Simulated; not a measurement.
Single points with r2SCAN, PAW, spin-restricted, at the geometries given.

Problem. Which of them gave these results: gap on the mesh 5.76 eV, pressure -4.7 GPa, largest force 1.11 eV/Å, largest positive Bader charge +1.74 e?
A.
MgCl2 (500 eV, 8×8×4 mesh on the cell that ran, as a rule the primitive one, fermi-dirac 0.1 eV)
```
Mg Cl
1.0
     3.69504    0.00000    0.00000
    -1.84752    3.20000    0.00000
     0.00000    0.00000    6.07112
Mg Cl
1 2
Direct
  0.00000 0.00000 0.00000
  0.33333 0.66667 0.25000
  0.66667 0.33333 0.75000
```
B.
YAs (500 eV, 8×8×8 mesh on the cell that ran, as a rule the primitive one, methfessel-paxton 0.033 eV)
```
Y As
1.0
     0.00000    2.88471    2.88471
     2.88471    0.00000    2.88471
     2.88471    2.88471    0.00000
Y As
1 1
Direct
  0.00000 0.00000 0.00000
  0.50000 0.50000 0.50000
```
C.
Rb2OsBr6 (500 eV, 6×6×6 mesh on the cell that ran, as a rule the primitive one, fermi-dirac 0.1 eV)
```
Br Os Rb
1.0
     0.00000    5.11507    5.11507
     5.11507    0.00000    5.11507
     5.11507    5.11507    0.00000
Br Os Rb
6 1 2
Direct
  0.76200 0.23800 0.23800
  0.23800 0.76200 0.23800
  0.23800 0.76200 0.76200
  0.76200 0.23800 0.76200
  0.23800 0.23800 0.76200
  0.76200 0.76200 0.23800
  0.00000 0.00000 0.00000
  0.25000 0.25000 0.25000
  0.75000 0.75000 0.75000
```

Solution. A. The others gave Rb2OsBr6: no gap, 3.1 GPa; YAs: no gap, 2.5 GPa.

Origins: MgCl2, a known structure type with other elements, at an estimated volume; Rb2OsBr6, a known structure type with other elements, at an estimated volume; YAs, a database entry at a rescaled volume. Caveats for one or more cells: many states at the Fermi level without spin polarisation, so a magnetic state may lie lower.

Run times: 3 timed runs behind this (inputs of 2 to 9 atoms) needed 15 s to 2.3 min of wall time each, on one thread (processor not recorded). The program was a development build.
